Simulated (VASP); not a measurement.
# InAs in VASP: notebook

Aim: see how the results for InAs move with the level of theory and the settings. Levels: PBEsol, PBE+D3(BJ), PBE. Tasks: single point.

Everything below comes from runs of VASP 6.6.1. Logs are shortened: lines on timing, memory, paths and dates and some standing lists are left out, and cuts for length are marked.

**Experimental background.**

A printed reference work, data compilation reports, for a bulk crystal of InAs at 4.2 K: band gap 0.418 eV (direct).

The runs below are set against these values where they give the same quantity.

**1. The cell of the first run**

Symmetry: F-43m, No. 216, cubic system. The conventional cell has a = 6.036 Å, b = 6.036 Å, c = 6.036 Å, α = 90.00°, β = 90.00°, γ = 90.00°. Within 3.4 Å of In (site symmetry -43m) lie 4 As at 2.61 Å. As (site symmetry -43m) has 4 In at 2.61 Å within 3.4 Å.

**2. Single point, PBEsol**

Input file INCAR:

```
SYSTEM = InAs
PREC = Accurate
ENCUT = 520
EDIFF = 1E-6
ISMEAR = -1
SIGMA = 0.05
LREAL = .False.
LASPH = .True.
NELM = 80
ALGO = Normal
ISIF = 2
LWAVE = .False.
LCHARG = .False.
GGA = PS
NBANDS = 16
```

Input file KPOINTS:

```
regular mesh
0
Gamma
  6 6 6
  0 0 0
```

Input file POSCAR:

```
InAs
1.0
    0.0000000000      3.0180000000      3.0180000000
    3.0180000000      0.0000000000      3.0180000000
    3.0180000000      3.0180000000      0.0000000000
In As
1 1
Direct
    0.0000000000      0.0000000000      0.0000000000
    0.7500000000      0.7500000000      0.7500000000
```

Potentials or basis: VASP PAW PBE potentials, release 64 (In_d, As).

Launch:

```console
$ cat potpaw_PBE.64/In_d/POTCAR potpaw_PBE.64/As/POTCAR > POTCAR
$ mpirun -np 1 vasp_std > vasp.out
```

OUTCAR:

```text
SYSTEM = InAs
   PREC = Accurate
   ENCUT = 520
   EDIFF = 1E-6
   ISMEAR = -1
   LREAL = .False.
   LASPH = .True.
   NELM = 80
   ISIF = 2
   GGA = PS

 ion  position               nearest neighbor table
   1  0.000  0.000  0.000-   2 2.61   2 2.61   2 2.61   2 2.61
   2  0.750  0.750  0.750-   1 2.61   1 2.61   1 2.61   1 2.61

  LATTYP: Found a face centered cubic cell.
 ALAT       =     6.0360000000

  Lattice vectors:

 A1 = (   0.0000000000,   3.0180000000,   3.0180000000)
 A2 = (   3.0180000000,   0.0000000000,   3.0180000000)
 A3 = (   3.0180000000,   3.0180000000,   0.0000000000)

Analysis of symmetry for initial positions (statically):
=====================================================================
 Subroutine PRICEL returns:
 Original cell was already a primitive cell.

 Routine SETGRP: Setting up the symmetry group for a
 face centered cubic supercell.

 Subroutine GETGRP returns: Found 24 space group operations
 (whereof 24 operations were pure point group operations)
 out of a pool of 48 trial point group operations.

The static configuration has the point symmetry T_d .

Analysis of symmetry for dynamics (positions and initial velocities):
=====================================================================
 Subroutine PRICEL returns:
 Original cell was already a primitive cell.

 Routine SETGRP: Setting up the symmetry group for a
 face centered cubic supercell.

 Subroutine GETGRP returns: Found 24 space group operations
 (whereof 24 operations were pure point group operations)
 out of a pool of 48 trial point group operations.

The dynamic configuration has the point symmetry T_d .

 Subroutine INISYM returns: Found 24 space group operations
 (whereof 24 operations are pure point group operations),
 and found     1 'primitive' translations

----------------------------------------------------------------------------------------

                                     Primitive cell

  volume of cell :      54.9778

  direct lattice vectors                    reciprocal lattice vectors
     0.000000000  3.018000000  3.018000000    -0.165672631  0.165672631  0.165672631
     3.018000000  0.000000000  3.018000000     0.165672631 -0.165672631  0.165672631
     3.018000000  3.018000000  0.000000000     0.165672631  0.165672631 -0.165672631

  length of vectors
     4.268096531  4.268096531  4.268096531     0.286953414  0.286953414  0.286953414

  position of ions in fractional coordinates (direct lattice)
     0.000000000  0.000000000  0.000000000
     0.750000000  0.750000000  0.750000000

  ion indices of the primitive-cell ions
   primitive index   ion index
                 1           1
                 2           2

----------------------------------------------------------------------------------------

 KPOINTS: regular mesh

Automatic generation of k-mesh.
 Grid dimensions read from file:
 generate k-points for:    6    6    6

 Generating k-lattice:

  Cartesian coordinates                     Fractional coordinates (reciprocal lattice)
    -0.027612105  0.027612105  0.027612105     0.166666667  0.000000000  0.000000000
     0.027612105 -0.027612105  0.027612105     0.000000000  0.166666667  0.000000000
     0.027612105  0.027612105 -0.027612105     0.000000000  0.000000000  0.166666667

  Length of vectors
     0.047825569  0.047825569  0.047825569

  Shift w.r.t. Gamma in fractional coordinates (k-lattice)
     0.000000000  0.000000000  0.000000000

 Subroutine IBZKPT returns following result:
 ===========================================

 Found     16 irreducible k-points:

 Following reciprocal coordinates:
            Coordinates               Weight
  0.000000  0.000000  0.000000      1.000000
  0.166667  0.000000  0.000000      8.000000
  0.333333  0.000000  0.000000      8.000000
  0.500000  0.000000  0.000000      4.000000
  0.166667  0.166667  0.000000      6.000000
  0.333333  0.166667  0.000000     24.000000
[... 8 lines left out ...]
 -0.333333  0.333333  0.166667     24.000000
 -0.333333  0.500000  0.166667     12.000000
   k-points           NKPTS =     16   k-points in BZ     NKDIM =     16   number of bands    NBANDS=     16
   number of dos      NEDOS =    301   number of ions     NIONS =      2
   total plane-waves  NPLWV =  32768
   dimension x,y,z NGX =    32 NGY =   32 NGZ =   32
   dimension x,y,z NGXF=    64 NGYF=   64 NGZF=   64
   ions per type =               1   1
   NGX,Y,Z   is equivalent  to a cutoff of  12.46, 12.46, 12.46 a.u.
   NGXF,Y,Z  is equivalent  to a cutoff of  24.93, 24.93, 24.93 a.u.
 SYSTEM =  InAs
   PREC   = accura    normal or accurate (medium, high low for compatibility)
   ISTART =      0    job   : 0-new  1-cont  2-samecut
   ICHARG =      2    charge: 1-file 2-atom 10-const
   ISPIN  =      1    spin polarized calculation?
   LNONCOLLINEAR =      F non collinear calculations
   LSORBIT =      F    spin-orbit coupling
   LASPH  =      T    aspherical Exc in radial PAW
   ENCUT  =  520.0 eV  38.22 Ry    6.18 a.u.   7.94  7.94  7.94*2*pi/ulx,y,z
   NELM   =     80;   NELMIN=  2; NELMDL= -5     # of ELM steps
   EDIFF  = 0.1E-05   stopping-criterion for ELM
   LREAL  =      F    real-space projection
   EDIFFG = 0.1E-04   stopping-criterion for IOM
   NSW    =      0    number of steps for IOM
   IBRION =     -1    ionic relax: 0-MD 1-quasi-New 2-CG
   NFREE  =      0    steps in history (QN), initial steepest desc. (CG)
   ISIF   =      2    stress and relaxation
   ISYM   =      2    0-nonsym 1-usesym 2-fastsym
   POTIM  = 0.5000    time-step for ionic-motion
   TEBEG  =    0.0;   TEEND  =   0.0 temperature during run
   PSTRESS=    0.0 pullay stress
   NELECT =      18.0000    total number of electrons
   NUPDOWN=      -1.0000    fix difference up-down
   EMIN   =  10.00;   EMAX   =-10.00  energy-range for DOS
   EFERMI =   0.00;   METHOD = LEGACY
   ISMEAR =    -1;   SIGMA  =   0.05  broadening in eV -4-tet -1-fermi 0-gaus
   EFERMI_NEDOS =   21; number of points for ismear=-14 and -15
   IALGO  =     38    algorithm
   IMIX   =      4    mixing-type and parameters
     AMIX     =   0.40;   BMIX     =  1.00
     AMIX_MAG =   1.60;   BMIX_MAG =  1.00
  volume/ion in A,a.u.               =      27.49       185.50
  Fermi-wavevector in a.u.,A,eV,Ry     =   1.128331  2.132236 17.321990  1.273130
[... 46 lines left out ...]
      2      -9.9060      2.00000
      3      -9.9060      2.00000
      4      -9.7862      2.00000
      5      -9.7862      2.00000
      6      -7.2023      2.00000
[... 8 lines left out ...]
     15      12.9758      0.00000
     16      12.9758      0.00000

 k-point     3 :       0.3333    0.0000    0.0000
  band No.  band energies     occupation
      1     -10.0169      2.00000
      2      -9.8895      2.00000
      3      -9.8895      2.00000
      4      -9.7823      2.00000
      5      -9.7823      2.00000
      6      -6.4848      2.00000
[... 8 lines left out ...]
     15      13.4629      0.00000
     16      13.4629      0.00000

 k-point     4 :       0.5000    0.0000    0.0000
  band No.  band energies     occupation
      1     -10.0466      2.00000
      2      -9.8835      2.00000
      3      -9.8835      2.00000
      4      -9.7778      2.00000
      5      -9.7778      2.00000
      6      -5.9858      2.00000
[... 8 lines left out ...]
     15      15.1497      0.00000
     16      15.1497      0.00000

 k-point     5 :       0.1667    0.1667    0.0000
  band No.  band energies     occupation
      1      -9.9731      2.00000
      2      -9.8957      2.00000
      3      -9.8957      2.00000
      4      -9.7948      2.00000
      5      -9.7803      2.00000
      6      -7.1077      2.00000
[... 8 lines left out ...]
     15      13.7556      0.00000
     16      14.4090      0.00000

 k-point     6 :       0.3333    0.1667    0.0000
  band No.  band energies     occupation
      1     -10.0243      2.00000
      2      -9.8811      2.00000
      3      -9.8769      2.00000
      4      -9.7989      2.00000
      5      -9.7754      2.00000
      6      -6.5263      2.00000
[... 8 lines left out ...]
     15      14.3937      0.00000
     16      14.5411      0.00000

 k-point     7 :       0.5000    0.1667    0.0000
  band No.  band energies     occupation
      1     -10.0557      2.00000
      2      -9.8765      2.00000
      3      -9.8693      2.00000
      4      -9.7908      2.00000
      5      -9.7755      2.00000
      6      -5.8780      2.00000
[... 8 lines left out ...]
     15      14.7690      0.00000
     16      15.2656      0.00000

 k-point     8 :      -0.3333    0.1667    0.0000
  band No.  band energies     occupation
      1     -10.0439      2.00000
      2      -9.8789      2.00000
      3      -9.8759      2.00000
      4      -9.7855      2.00000
      5      -9.7823      2.00000
      6      -6.0543      2.00000
[... 8 lines left out ...]
     15      13.7288      0.00000
     16      15.0715      0.00000

 k-point     9 :      -0.1667    0.1667    0.0000
  band No.  band energies     occupation
      1      -9.9968      2.00000
      2      -9.8943      2.00000
      3      -9.8888      2.00000
      4      -9.7908      2.00000
      5      -9.7817      2.00000
      6      -6.7658      2.00000
[... 8 lines left out ...]
     15      13.5185      0.00000
     16      14.4098      0.00000

 k-point    10 :       0.3333    0.3333    0.0000
  band No.  band energies     occupation
      1     -10.0666      2.00000
      2      -9.8535      2.00000
      3      -9.8535      2.00000
      4      -9.8155      2.00000
      5      -9.7685      2.00000
      6      -6.1458      2.00000
[... 8 lines left out ...]
     15      15.2311      0.00000
     16      16.6916      0.00000

 k-point    11 :       0.5000    0.3333    0.0000
  band No.  band energies     occupation
      1     -10.0873      2.00000
      2      -9.8503      2.00000
      3      -9.8430      2.00000
      4      -9.8141      2.00000
      5      -9.7683      2.00000
      6      -5.6083      2.00000
[... 8 lines left out ...]
     15      15.6536      0.00000
     16      16.3166      0.00000

 k-point    12 :      -0.3333    0.3333    0.0000
  band No.  band energies     occupation
      1     -10.0732      2.00000
      2      -9.8652      2.00000
      3      -9.8521      2.00000
      4      -9.7982      2.00000
      5      -9.7792      2.00000
      6      -5.5573      2.00000
[... 8 lines left out ...]
     15      13.6024      0.00000
     16      17.0733      0.00000

 k-point    13 :       0.5000    0.5000    0.0000
  band No.  band energies     occupation
      1     -10.1068      2.00000
      2      -9.8317      2.00000
      3      -9.8317      2.00000
      4      -9.8268      2.00000
      5      -9.7626      2.00000
      6      -5.4329      2.00000
[... 8 lines left out ...]
     15      15.9291      0.00000
     16      16.6172      0.00000

 k-point    14 :       0.5000    0.3333    0.1667
  band No.  band energies     occupation
      1     -10.0597      2.00000
      2      -9.8704      2.00000
      3      -9.8576      2.00000
      4      -9.8022      2.00000
      5      -9.7745      2.00000
      6      -5.9411      2.00000
[... 8 lines left out ...]
     15      14.9989      0.00000
     16      16.3679      0.00000

 k-point    15 :      -0.3333    0.3333    0.1667
  band No.  band energies     occupation
      1     -10.0726      2.00000
      2      -9.8700      2.00000
      3      -9.8490      2.00000
      4      -9.7978      2.00000
      5      -9.7784      2.00000
      6      -5.5567      2.00000
[... 8 lines left out ...]
     15      15.2159      0.00000
     16      16.2075      0.00000

 k-point    16 :      -0.3333    0.5000    0.1667
  band No.  band energies     occupation
      1     -10.0894      2.00000
      2      -9.8559      2.00000
      3      -9.8383      2.00000
      4      -9.8092      2.00000
      5      -9.7724      2.00000
      6      -5.3921      2.00000
[... 8 lines left out ...]
     15      16.0664      0.00000
     16      16.2174      0.00000

------------------------ aborting loop because EDIFF is reached ----------------------------------------

  FORCE on cell =-STRESS in cart. coord.  units (eV):
  Direction    XX          YY          ZZ          XY          YZ          ZX
  --------------------------------------------------------------------------------------
  -------------------------------------------------------------------------------------
  Total        0.5735179      0.5735179      0.5735179     -0.0000000      0.0000000      0.0000000
  in kB       16.7135957     16.7135957     16.7135957     -0.0000000      0.0000000      0.0000000
  external PRESSURE =      16.7135957 kB  Pullay stress =       0.0000000 kB

 VOLUME and BASIS-vectors are now :
 -----------------------------------------------------------------------------
  energy-cutoff  :      520.00
  volume of cell :       54.98
      direct lattice vectors                 reciprocal lattice vectors
     0.000000000  3.018000000  3.018000000    -0.165672631  0.165672631  0.165672631
     3.018000000  0.000000000  3.018000000     0.165672631 -0.165672631  0.165672631
     3.018000000  3.018000000  0.000000000     0.165672631  0.165672631 -0.165672631

 POSITION                                       TOTAL-FORCE (eV/Angst)
 -----------------------------------------------------------------------------------
      0.00000      0.00000      0.00000        -0.000000      0.000000      0.000000
      4.52700      4.52700      4.52700         0.000000     -0.000000     -0.000000
 -----------------------------------------------------------------------------------
    total drift:                                0.000000      0.000000      0.000000

  FREE ENERGIE OF THE ION-ELECTRON SYSTEM (eV)
  ---------------------------------------------------
  free  energy   TOTEN  =        -8.4635202444 eV

  energy  without entropy=       -8.4625817447  energy(sigma->0) =       -8.46305099
```

It took 20 s on 1 thread of Intel Xeon 8259CL, shared host; peak memory 0.18 GiB.

Results:

```
Free energy            : -8.4635 eV
Pressure               : 1.7 GPa
Band gap on the k mesh : zero (filled and empty bands touch)
```

Caveat: the PAW data sets were made with another functional, which shifts forces and pressure a little; spin-orbit coupling is left out, which moves the levels of the heavy elements.

**3. Single point, PBE+D3(BJ) (atoms moved at random)**

Input file INCAR:

```
PREC = Accurate
ENCUT = 520
EDIFF = 1E-6
ISMEAR = 1
SIGMA = 0.1
LREAL = False
LASPH = True
NELM = 60
ALGO = Normal
ISIF = 2
LWAVE = False
LCHARG = False
GGA = PE
IVDW = 12
NBANDS = 16
```

Input file KPOINTS:

```
Automatic mesh
0
Gamma
  6 6 6
```

Input file POSCAR:

```
InAs
1.0
    0.0000000000      3.0180000000      3.0180000000
    3.0180000000      0.0000000000      3.0180000000
    3.0180000000      3.0180000000      0.0000000000
In As
1 1
Direct
   -0.0022240000      0.0031770000     -0.0010210000
    0.7522870000      0.7431070000      0.7546750000
```

Potentials or basis: VASP PAW PBE potentials, release 64 (In_d, As).

Launch:

```console
$ cat potpaw_PBE.64/In_d/POTCAR potpaw_PBE.64/As/POTCAR > POTCAR
$ mpirun -np 1 vasp_std > vasp.out
```

It took 78 s on 1 thread of AMD EPYC 7R13 (Zen 3), shared host; peak memory 0.22 GiB.

Results (log left out):

* Free energy: -8.2905 eV
* Pressure: 2.4 GPa
* Largest force: 0.305 eV/Å
* Band gap on the k mesh: 0.04 eV, direct
* Dispersion energy per atom: -0.325 eV

Forces in eV/Å, atoms in the order of the input:
```
In  -0.116  0.245 -0.141
As   0.116 -0.245  0.141
```

Stress tensor (GPa, compression positive):
```
 2.37 -0.48  0.86
-0.48  2.36 -0.39
 0.86 -0.39  2.37
```

Levels at points of the mesh, in eV from the valence-band top:
| k point | band 7 | band 8 | band 9 | band 10 | band 11 | band 12 |
| --- | --- | --- | --- | --- | --- | --- |
| (0.00, 0.00, 0.00) | -0.19 | -0.10 | 0.00 | 0.04 | 3.84 | 3.87 |
| (0.50, 0.00, 0.00) | -5.77 | -1.09 | -0.95 | 0.91 | 4.53 | 4.75 |
| (0.00, 0.50, 0.00) | -5.92 | -1.04 | -0.99 | 1.02 | 4.65 | 4.73 |
| (0.00, 0.00, 0.50) | -5.76 | -1.08 | -0.96 | 0.90 | 4.54 | 4.73 |
| (0.50, 0.50, 0.50) | -5.82 | -1.09 | -0.94 | 0.94 | 4.54 | 4.77 |
| (0.50, 0.50, 0.00) | -5.89 | -2.38 | -2.35 | 1.51 | 2.04 | 9.20 |
| (0.00, 0.50, 0.50) | -5.89 | -2.37 | -2.35 | 1.51 | 2.04 | 9.20 |
| (0.50, 0.00, 0.50) | -5.88 | -2.39 | -2.34 | 1.50 | 2.05 | 9.20 |

Caveat: the cell differs from its parent crystal (atoms moved at random); three body term missing; spin-orbit coupling is left out, which moves the levels of the heavy elements.

**4. Single point, PBE, collinear spin, ferromagnetic start**

This run uses another cell than the first one, of 32.88 Å³/atom, 1.196 times its volume.

Input file INCAR:

```
SYSTEM = InAs
PREC = Accurate
ENCUT = 520
EDIFF = 1E-7
ISMEAR = 0
SIGMA = 0.01
LREAL = .False.
LASPH = .True.
NELM = 150
ALGO = Normal
ISIF = 2
LWAVE = .False.
LCHARG = .False.
ISPIN = 2
MAGMOM = 0.5 0
LORBIT = 11
GGA = PE
NBANDS = 20
```

Input file KPOINTS:

```
Automatic mesh
0
Gamma
  8 8 8
  0 0 0
```

Input file POSCAR:

```
InAs
1.0
    0.0000000000      3.2035361467      3.2035361467
    3.2035361467      0.0000000000      3.2035361467
    3.2035361467      3.2035361467      0.0000000000
In As
1 1
Direct
    0.0000000000      0.0000000000      0.0000000000
    0.7500000000      0.7500000000      0.7500000000
```

Launch:

```console
$ cat potpaw_PBE.64/In_d/POTCAR potpaw_PBE.64/As/POTCAR > POTCAR
$ mpirun -np 1 vasp_std > vasp.out
```

Run time: 2.6 min. Hardware: 1 thread of Intel Xeon 6975P-C, shared host; peak memory 0.27 GiB.

The run converged. Its results:

| Property | Result |
| --- | --- |
| Free energy | -7.6293 eV |
| Pressure | -3.9 GPa |
| Band gap on the k mesh | zero (filled and empty bands touch) |
| Net moment | 0.00 μB per cell |
| Valence electrons inside the program's atomic spheres | In 11.31; As 2.71 |

Levels at points of the mesh, in eV from the Fermi level:
Spin up:
| k point | band 7 | band 8 | band 9 | band 10 | band 11 | band 12 |
| --- | --- | --- | --- | --- | --- | --- |
| (0.00, 0.00, 0.00) | -1.06 | 0.00 | 0.00 | 0.00 | 3.80 | 3.80 |
| (0.50, 0.00, 0.00) | -5.00 | -0.77 | -0.77 | 0.60 | 4.54 | 4.54 |
| (0.50, 0.50, 0.00) | -5.18 | -1.81 | -1.81 | 1.79 | 1.96 | 8.09 |
Spin down:
```csv
k point,band 5,band 6,band 7,band 8,band 9,band 10,band 11,band 12,band 13,band 14
"(0.00, 0.00, 0.00)",-14.07,-10.89,-1.06,0.00,0.00,0.00,3.80,3.80,3.80,6.93
"(0.50, 0.00, 0.00)",-14.07,-9.89,-5.00,-0.77,-0.77,0.60,4.54,4.54,6.49,8.23
"(0.50, 0.50, 0.00)",-14.06,-9.52,-5.18,-1.81,-1.81,1.79,1.96,8.09,8.09,8.16
```

Caveat: spin-orbit coupling is left out, which moves the levels of the heavy elements.

**5. Overview**

```csv
level,spin,cell,k mesh,smearing,gap on the mesh (eV),pressure (GPa)
PBEsol,off,"a = 4.268 Å, angles 60.0°, 2 atoms",6 × 6 × 6,fermi-dirac 0.05 eV,none,1.7
PBE+D3(BJ),off,"a = 4.268 Å, angles 60.0°, 2 atoms",6 × 6 × 6,methfessel-paxton 0.1 eV,0.04,2.4
PBE,"collinear, ferromagnetic start","a = 4.530 Å, angles 60.0°, 2 atoms",8 × 8 × 8,gaussian 0.01 eV,none,-3.9
```

Alike in all rows: task single point; potentials or basis VASP PAW PBE potentials, release 64 (In_d, As); cutoff (eV) 520.

Caveats: spin-orbit coupling is left out, which moves the levels of the heavy elements; the PAW data sets were made with another functional, which shifts forces and pressure a little (some runs); three body term missing (some runs).

Total energies depend on the potentials used, so only differences within one code and one set of settings carry meaning.

**6. Comparison with measurements**

Step 2. Against the measured gap of InAs, 0.418 eV (direct; 4.2 K; a printed reference work, data compilation), the calculated 0.00 eV is off by -0.42 eV. Spin-orbit coupling on As, In is left out. The value is that of PBEsol on a finite k mesh, which can miss the band edges, without temperature or zero-point motion. Semilocal functionals fall short of measured gaps as a rule.
